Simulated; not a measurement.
## SCF settings study, Ni

Ni is taken as a measured crystal structure (space group Fm-3m), 1 atom in the cell. Source: COD entry 9013024, which need not be the ambient phase.

```
Ni
1.0
     0.00000    1.76200    1.76200
     1.76200    0.00000    1.76200
     1.76200    1.76200    0.00000
Ni
1
Direct
  0.00000 0.00000 0.00000
```

Numbers behind element symbols give the atom's place in this list.

Theory: DFT, PBE, PAW, plane waves, scalar-relativistic.

```
Plane-wave cutoff : 420 eV
k-point mesh      : 11×11×11 (Γ-centred)
Occupations       : Fermi–Dirac smearing, 0.05 eV
Valence electrons : 18
Spin              : collinear, starting moments Ni1 2.00 μB
```

Site moments are integrals over atomic spheres and don't add up to the total.

The starting density is a sum of atomic densities. β is the mixing step of the charge; the magnetisation has a step of its own, which the program sets unless it is named.

A small moment in a metal is sensitive to the mesh and the smearing. With one magnetic atom in the cell its copies can only be parallel; orders in a larger cell may lie lower. Only one magnetic start was run, with no search, so the state need not be the lowest.

The run was started with:
```sh
dft run input.yaml --threads 2 --pin off --max-ram 5120MiB --backend cpu --events-out ev --progress --plain --runs-dir out
```

Machine: 2 threads of Intel(R) Xeon(R) Platinum 8259CL CPU @ 2.50GHz (Skylake/Cascade Lake), on a shared host.

One run per row. The search for lower states is off throughout, and rows that name a mixer don't switch to direct minimisation unless they say so. “A, then B” is a new run with the settings A changed by B. Counts include iterations that the program adds to test a close or to solve more bands, and some failed runs stop two short of their limit.

| settings | iteration limit | outcome | wall time (s) | result against the default run |
| --- | --- | --- | --- | --- |
| default SCF settings | default | converged in 10 iterations | 1.4 | reference |
| Anderson, β 0.5, backtracking line search | 70 | converged in 19 iterations | 2.3 | the same free energy |
| Broyden, β 0.1, history 4, no preconditioner | 70 | converged in 22 iterations | 2.4 | the same free energy |
| k-point mesh 6x6x6 | 70 | converged in 11 iterations | 0.66 | free energy shifted by -24.0 meV/atom, pressure -1.7 GPa against -1.2, moments Ni1 0.68 μB against Ni1 0.62 |
| Broyden, β 0.7, history 2, no preconditioner | 70 | converged in 20 iterations | 1.7 | the same free energy |
| cutoff 30 eV | 70 | input refused | 0.09 | inconsistent input (basis.ecutwfc, kpoints): the smallest per-k basis holds n_pw = 1 plane waves (k-point 0, counted from 0 among those solved) but the deck needs at least 10 band(s) per channel, [...] |
| linear mixing, β 0.3, no preconditioner | 70 | converged in 37 iterations | 2.2 | the same free energy |
| fixed occupations | 70 | input refused | 0.14 | inconsistent input (scf.occupations.method, magnetization): a σ = 0 step fill (method: fixed, or a smearing width below the step floor) with no hard lock on the total moment puts the same N_el/2 bands in each spin channel, [...] |
| fixed occupations, then Fermi–Dirac smearing of 0.1 eV | 70 | converged in 10 iterations | 1.1 | free energy shifted by -20.9 meV/atom, zero-width estimate shifted by -0.9 meV/atom, pressure -0.8 GPa against -1.2 |
| linear mixing, β 0.7, no preconditioner | 70 | not converged after 70 iterations | 10 | cycles |
| linear mixing, β 0.7, no preconditioner, then Kerker preconditioner added | 70 | not converged after 70 iterations | 8.3 | cycles |
| linear mixing, β 0.7, no preconditioner, then a switch to direct minimisation allowed after 20 iterations, with a limit of 70 | 70 | converged in 29 iterations | 8.4 | a free energy 57.6 meV/atom higher (another state), pressure -1.9 GPa against -1.2, moments Ni1 0.00 μB against Ni1 0.62 |
| linear mixing, β 0.7, no preconditioner, then mixing history raised to 8 | 70 | converged in 13 iterations | 1.7 | the same free energy |
| linear mixing, β 0.7, no preconditioner, then β lowered to 0.175 | 70 | converged in 65 iterations | 4.9 | the same free energy |
| Anderson, β 1.0, backtracking line search | 70 | converged in 16 iterations | 1.8 | the same free energy |
| Broyden, β 0.4, magnetisation mixing 0.1 | 70 | converged in 19 iterations | 1.9 | the same free energy |

With the default settings (MSR1 mixing, preconditioner none) the run converges, spin-polarised, site moments Ni1 0.62 μB, total 0.58 μB per cell, no gap on the k-mesh. At the default threshold and band count the same state takes 10 iterations at best (“default SCF settings”) and 65 at worst (“linear mixing, β 0.7, no preconditioner, then β lowered to 0.175”). 4 of 16 runs gave no result.
